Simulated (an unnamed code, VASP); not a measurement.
CuO: VASP beside the unnamed code

```
Cu O
1.0
     2.87950    0.00000    0.00000
     0.03907    2.87928    0.00000
     0.01750    0.01724    5.17634
Cu O
2 2
Cartesian
  -0.0177 1.4585 -0.0007
  1.4094 0.0115 2.6013
  2.8805 -0.0141 3.8669
  0.0432 2.8597 1.2942
```

Change from the starting cell: atoms moved at random, drawn with an rms of 0.05 Å.

Alike in both runs: task single point; functional PBEsol; k mesh 9 × 9 × 5; occupations fermi-dirac, width 0.05 eV; no spin polarisation.

|  | VASP | unnamed code |
| --- | --- | --- |
| version | VASP 6.6.1 | unnamed code |
| potentials or method | VASP PAW PBE potentials, release 64 (Cu, O) | unnamed-code PAW |
| plane-wave cutoff (eV) | 520 | 420 |
| valence electrons in the cell | 34 | 50 |

VASP gave:

```
gap on the k mesh at the Fermi level (eV)       : none
pressure (GPa)                                  : -1.0
largest component of the traceless stress (GPa) : 2.09
rms of the force components (eV/Å)              : 0.344
```

Problem. What did the unnamed code give for the same quantities?

Solution. gap on the k mesh at the Fermi level (eV): none; pressure (GPa): -1.7; largest component of the traceless stress (GPa): 2.41; rms of the force components (eV/Å): 0.334.

Atom by atom the forces differ by 0.010 eV/Å (rms over components). A gap of «none» marks a metal or a gap that the smearing closes. The two sets of potentials don't hold the same shells in valence.

Caveats: the run has no spin polarisation; semilocal functionals often make such compounds metallic where correlation or magnetic order opens a gap, which also shifts bond lengths; the PAW data sets were made with another functional, which shifts forces and pressure a little (VASP); the pressure holds a Pulay correction of +0.7 GPa for the finite cutoff (unnamed code); the PAW data sets come from PBE, with cores solved anew for the run's functional, which leaves a small shift of forces and pressure (unnamed code).

Cost of the runs:

- unnamed code: 12 s of wall time on 1 thread of an Intel Xeon at 2.3 GHz, started by `dft run input.yaml --threads 1 --pin off --max-ram 3584MiB --backend cpu --events-out ev --progress --plain --runs-dir out`.

Each time is that of a single run on a shared host, so it is rough. A time includes anything else that the run computed. The unnamed code was a development build.
